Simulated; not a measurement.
Run this with the program's Python interface and show what comes out.

Script `reaction_srzro3.py`:
```python
'''Reaction energy of SrZrO3 from SrO and ZrO2, at the given cells.'''

from collections import Counter
import logging
import sys
import warnings

import dft as az
import numpy as np
from pymatgen.analysis.reaction_calculator import ComputedReaction
from pymatgen.entries.computed_entries import ComputedEntry

logging.basicConfig(stream=sys.stdout, format='%(levelname)s:%(name)s:%(message)s')
log = logging.getLogger('srzro3')
log.setLevel(logging.INFO)


def compute(name, crystal):
    calc = (
        crystal.calculation()
        .functional('PBEsol')
        .scf(tolerance=1e-07, max_iterations=200)
        .basis(520)
        .kpoints(spacing=0.4)
        .occupations('fixed')
        .stress()
    )
    return calc.run(threads=1, pin='off')


def counts(outcome):
    return Counter(site.symbol for site in outcome.lattice.sites)


def volume_per_atom(outcome):
    return abs(np.linalg.det(outcome.lattice.cell_ang)) / len(outcome.lattice.sites)


def main() -> None:
    warnings.simplefilter('ignore', az.DeckWarning)

    phases = {}
    srzro3_i4_mcm = (
        az.Lattice.of((-2.884837, 2.884837, 4.184288), (2.884837, -2.884837, 4.184288), (2.884837, 2.884837, -4.184288))
        .atom('Sr', (0.75, 0.25, 0.5))
        .atom('Sr', (0.25, 0.75, 0.5))
        .atom('Zr', (0.0, 0.0, 0.0))
        .atom('Zr', (0.5, 0.5, 0.0))
        .atom('O', (0.191768, 0.691768, 0.883536))
        .atom('O', (0.691768, 0.808232, 0.5))
        .atom('O', (0.308232, 0.191768, 0.5))
        .atom('O', (0.808232, 0.308232, 0.116464))
        .atom('O', (0.25, 0.25, 0.0))
        .atom('O', (0.75, 0.75, 0.0))
    )
    phases['SrZrO3 I4/mcm'] = srzro3_i4_mcm
    sro_fm_3m = (
        az.Lattice.of((0.0, 2.5663, 2.5663), (2.5663, 0.0, 2.5663), (2.5663, 2.5663, 0.0))
        .atom('Sr', (0.5, 0.5, 0.5))
        .atom('O', (0.0, 0.0, 0.0))
    )
    phases['SrO Fm-3m'] = sro_fm_3m
    zro2_p4_2_nmc = (
        az.Lattice.from_parameters(3.5961, 3.5961, 5.177, alpha=90, beta=90, gamma=90)
        .space_group(137, hermann_mauguin='P42/nmc', origin_choice=1)
        .atom('Zr', (0.0, 0.0, 0.0))
        .atom('O', (0.0, 0.5, 0.203))
    )
    phases['ZrO2 P4_2/nmc'] = zro2_p4_2_nmc

    done = {name: compute(name, crystal) for name, crystal in phases.items()}

    entry = {name: ComputedEntry(dict(counts(o)), o.report['energy_sigma0_ev']) for name, o in done.items()}
    reaction = ComputedReaction([entry['SrO Fm-3m'], entry['ZrO2 P4_2/nmc']], [entry['SrZrO3 I4/mcm']])
    reaction.normalize_to(entry['SrZrO3 I4/mcm'].composition.reduced_composition)
    print(reaction)
    print('energy per formula unit of the product:', round(reaction.calculated_reaction_energy, 4), 'eV')
    for name, o in done.items():
        log.info(f'  {name:18s} {volume_per_atom(o):7.3f} A^3/atom')


if __name__ == '__main__':
    main()
```

```console
$ python reaction_srzro3.py
SrO + ZrO2 -> SrZrO3
energy per formula unit of the product: -0.7221 eV
INFO:srzro3:  SrZrO3 I4/mcm       13.929 A^3/atom
INFO:srzro3:  SrO Fm-3m           16.901 A^3/atom
INFO:srzro3:  ZrO2 P4_2/nmc       11.158 A^3/atom
```

These settings explore the input space; cutoff and mesh may be short of convergence. No spin polarisation was allowed. The program warned that this SCF threshold is loose for forces or stresses. The cells come from databases of deposited and of computed structures, and not all need be stable phases. The reactants and the product are the structures named, not necessarily the lowest of each compound, so sign and change of volume hang on that choice. A semilocal functional's error on such energies is often 0.05 to 0.1 eV an atom, and 0.1 to 0.3 eV against gases such as O2 or F2. The script silences the warnings on its input, which a real study should read. Timing: 12 s on 1 thread of Arm Neoverse V1, on a shared host, peak memory 0.64 GiB.
